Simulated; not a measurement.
# Ca₃GeO from LDA upwards

The starting cell is an entry of the Crystallography Open Database (1995):

```
Ca Ge O
1.0
     4.72800    0.00000    0.00000
     0.00000    4.72800    0.00000
     0.00000    0.00000    4.72800
Ca Ge O
3 1 1
Cartesian
  2.3640 2.3640 0.0000
  0.0000 2.3640 2.3640
  2.3640 0.0000 2.3640
  0.0000 0.0000 0.0000
  2.3640 2.3640 2.3640
```

Atoms and cell were relaxed at zero pressure with plane-wave PAW DFT (one set of PAW datasets, made under PBE, for all functionals; 420 eV; 7×7×7 Γ-centred mesh, fermi-dirac occupations of width 0.100 eV; no spin polarisation, no spin-orbit coupling, no dispersion correction), keeping the symmetry (Pm-3m, No. 221).

Q: Which functional gives the smallest cell, and how wide is the spread?

A: The relaxed conventional cells:

```
functional  a (Å)  volume (Å³/atom)  formation energy (eV/atom)
       LDA  4.604             19.52                      -1.791
    PBEsol  4.670             20.36                      -1.632
       PBE  4.736             21.24                      -1.561
 the entry  4.728             21.14                           –
```

LDA gives the smallest volume and PBE the largest, 8.8 % more, the usual order, since LDA overbinds and PBE's gradient terms loosen the lattice. Against the entry's volume: LDA -7.6 %, PBEsol -3.7 %, PBE +0.5 %; PBE comes nearest. The formation energies span 0.23 eV an atom, lowest under LDA.

Caveats: each relaxation keeps the start's symmetry, so a distorted cell may lie lower; computed cells are at 0 K with fixed nuclei, while the entry holds thermal expansion, often some tenths of a per cent in volume and more in soft crystals; formation energies are at zero smearing against the elements' usual phases under the same functional, gases as free molecules, uncorrected.

Timing: 4 timed runs behind this (inputs of 5 atoms) needed 12 to 30 s of wall time each, on 2 threads of Intel Xeon Platinum 8259CL (Skylake/Cascade Lake). Launch command: `dft run input.yaml --threads 2 --pin off --max-ram 5632MiB --backend cpu --events-out ev --progress --plain --runs-dir out`. The hosts were shared, so the times are rough. The program was a development build.
